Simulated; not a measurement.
K2NaH6N3: field gradients at two levels of theory

Cell: a COD entry, ions relaxed with PBE at fixed cell.

```cif
data_K2NaH6N3
_symmetry_space_group_name_H-M 'P4_2/m'
_symmetry_Int_Tables_number 84
_cell_length_a 7.0044
_cell_length_b 7.0044
_cell_length_c 12.3617
_cell_angle_alpha 90.000
_cell_angle_beta 90.000
_cell_angle_gamma 90.000
loop_
_atom_site_label
_atom_site_type_symbol
_atom_site_symmetry_multiplicity
_atom_site_Wyckoff_symbol
_atom_site_fract_x
_atom_site_fract_y
_atom_site_fract_z
K1 K 4 i 0.0000 0.5000 0.1506
K5 K 2 f 0.5000 0.5000 0.2500
K7 K 2 a 0.0000 0.0000 0.0000
Na Na 4 j 0.3651 0.3288 0.0000
H13 H 8 k 0.1650 0.1519 0.2196
H21 H 8 k 0.3327 0.0594 0.1485
H29 H 8 k 0.7075 0.2487 0.0650
N37 N 8 k 0.2690 0.1890 0.1646
N45 N 4 j 0.7261 0.3389 0.0000
```

One atom of each set is listed.

First run. Method: Kohn–Sham DFT, PBE, plane waves and PAW, scalar-relativistic, 420 eV cutoff, Γ-centred 4×4×3 k-points, Fermi–Dirac smearing 0.02 eV.

```
site  V_zz (10²¹ V/m²)     η
  K1             -0.30  0.60
  K5              3.44  0.00
  K7             -1.10  0.38
  Na              0.67  0.42
 H13              3.68  0.13
 H21              3.69  0.11
 H29              3.65  0.11
 N37             -7.36  0.81
 N45             -7.52  0.80
```

Second run. The same atoms and settings, except that the functional is r2SCAN and the cutoff is 500 eV.

(1) What does the second run give?

Results:

(1) 

| site | V_zz | η | change of V_zz |
| --- | --- | --- | --- |
| K1 | -0.31 | 0.69 | -0.01 |
| K5 | 3.62 | 0.00 | +0.18 |
| K7 | -1.12 | 0.34 | -0.02 |
| Na | 0.68 | 0.46 | +0.01 |
| H13 | 3.65 | 0.14 | -0.03 |
| H21 | 3.66 | 0.12 | -0.03 |
| H29 | 3.62 | 0.12 | -0.03 |
| N37 | -7.75 | 0.80 | -0.39 |
| N45 | -7.94 | 0.78 | -0.42 |

The largest change of V_zz is on N45, from -7.52 to -7.94. In per cent, |V_zz| changes by +2 to +5 on K, +1 on Na, -1 on H, +5 to +6 on N (all sites that start above 0.5).

The entry's hydrogen positions were far off; the other atoms hardly move on relaxation.
For the second run: The largest force is 0.3 eV/Å, so the atoms aren't at the calculated equilibrium and relaxing them would move these values.

Run times: of two timed runs behind this (inputs of 48 atoms), the shorter took 7.1 min of wall time and the longer 14 min, on one thread of Arm Neoverse N1. Launch command: `dft run input.yaml --threads 1 --pin off --max-ram 3072MiB --backend cpu --events-out ev --progress --plain --runs-dir out`. The hosts were shared, so the times are rough. The program was a development build.
